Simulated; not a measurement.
⁴¹K NMR of the central transition in KHO

Cell: a Materials Project structure (computed, not necessarily an observed phase), atoms as given.

```cif
data_KHO
_symmetry_space_group_name_H-M 'P2_1/c'
_symmetry_Int_Tables_number 14
_cell_length_a 5.6468
_cell_length_b 3.9683
_cell_length_c 7.8519
_cell_angle_alpha 90.000
_cell_angle_beta 112.623
_cell_angle_gamma 90.000
loop_
_atom_site_label
_atom_site_type_symbol
_atom_site_symmetry_multiplicity
_atom_site_Wyckoff_symbol
_atom_site_fract_x
_atom_site_fract_y
_atom_site_fract_z
K K 4 e 0.7203 0.2464 0.4348
H H 4 e 0.0664 0.3875 0.2656
O O 4 e 0.2074 0.2289 0.2874
```

One atom of each set is listed.

Computed with an electronic-structure code: DFT, r2SCAN, plane waves and PAW, scalar-relativistic, 500 eV cutoff, Γ-centred 5×6×3 k-points, Fermi–Dirac smearing 0.02 eV.

⁴¹K has I = 3/2 and Q = 73.40 mb (Pyykkö 2018); at 23.5 T its Larmor frequency is ν₀ = 25.7 MHz. Only the quadrupole interaction is simulated: positions count from each site's isotropic chemical shift, and J coupling is left out, as are shift anisotropy and dipolar coupling, which fast spinning averages.

Question: Simulate the second-order pattern (fast magic-angle spinning, Gaussian broadening 0.3 kHz) of site K (7 O at 2.67–3.37 Å; also 6 K at 3.52–3.64 Å).

Answer: The calculation gives C_Q = -2.50 MHz and η = 0.48, so ν_Q = 1.25 MHz and the centre of gravity lies at -255 ppm (-6.53 kHz).

offset (kHz), height and a bar:
```
   -16.53          0 
   -15.99          1 
   -15.45          8 ##
   -14.90          9 ###
   -14.36          9 ###
   -13.81          9 ###
   -13.27          9 ###
   -12.73         10 ###
   -12.18         23 #######
   -11.64         30 #########
   -11.09         33 ##########
   -10.55         36 ###########
   -10.00         40 ############
    -9.46         47 ##############
    -8.92         77 #######################
    -8.37        100 ##############################
    -7.83         74 ######################
    -7.28         68 ####################
    -6.74         66 ####################
    -6.19         67 ####################
    -5.65         72 #####################
    -5.11         86 ##########################
    -4.56         95 #############################
    -4.02         70 #####################
    -3.47         60 ##################
    -2.93         54 ################
    -2.38         50 ###############
    -1.84         46 ##############
    -1.30         43 #############
    -0.75         32 #########
    -0.21          1 
     0.34          0
```

A run of the calculation behind this (12 atoms in its input) took 34 s of wall time on one thread of Intel Xeon Platinum 8375C (Ice Lake). Command: `dft run input.yaml --threads 1 --pin off --max-ram 2560MiB --backend cpu --events-out ev --progress --plain --runs-dir out`. The host was shared, and the program was a development build.
